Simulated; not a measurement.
Here is a calculation.

File input.yaml:

```yaml
crystal:
  lattice:
    - [0.0, 2.790765, 2.790765]
    - [2.790765, 0.0, 2.790765]
    - [2.790765, 2.790765, 0.0]
  atoms:
    - { symbol: Hg, position: [0.0, 0.0, 0.0] }
    - { symbol: S, position: [0.5, 0.5, 0.5] }
hamiltonian:
  xc: lda
  pseudopotentials: { kind: paw }
kpoints:
  mp_grid: { grid: [6, 6, 6] }
scf:
  occupations: { method: fermi_dirac, width: 0.05 }
phonons:
  method: dfpt
  qmesh: [2, 2, 2]
  temperatures: { t_max: 1000, t_step: 100 }
  qpath:
    path:
      - [[0.0, 0.0, 0.0], [0.5, 0.0, 0.5], [0.5, 0.25, 0.75], [0.375, 0.375, 0.75], [0.0, 0.0, 0.0], [0.5, 0.5, 0.5], [0.625, 0.25, 0.625], [0.5, 0.25, 0.75], [0.5, 0.5, 0.5], [0.375, 0.375, 0.75]]
      - [[0.625, 0.25, 0.625], [0.5, 0.0, 0.5]]
    npoints: 8
```

Potentials or basis: built-in PAW.

Launch:

```sh
$ dft run input.yaml --threads 2 --pin off --max-ram 5632MiB --backend cpu --events-out ev --progress --plain --runs-dir out
```

What does it give for the highest phonon frequency?

213 cm⁻¹.

What does it give for the most unstable mode?

201i cm⁻¹.

Estimate the band gap on the k mesh.

none (metal or under the smearing width).

Phonon frequencies in cm⁻¹ (negative: imaginary):
```tsv
q point	frequencies
(0.000, 0.000, 0.000)	0 0 0 105 105 105
(0.000, 0.000, -0.500)	-201 -201 56 56 95 184
(0.000, -0.500, -0.500)	43 43 57 146 146 213
```

Caveat: some modes are imaginary; the q mesh is small, so phonon branches between its points and thermal values are rough. The run has no spin-orbit coupling, so splittings on Hg are missing.

The LDA phonon run behind this took 18 s of wall time on 2 threads of Arm Neoverse V1, with a peak memory of 0.47 GiB. The host was shared, so the time is rough. The program was a development build.
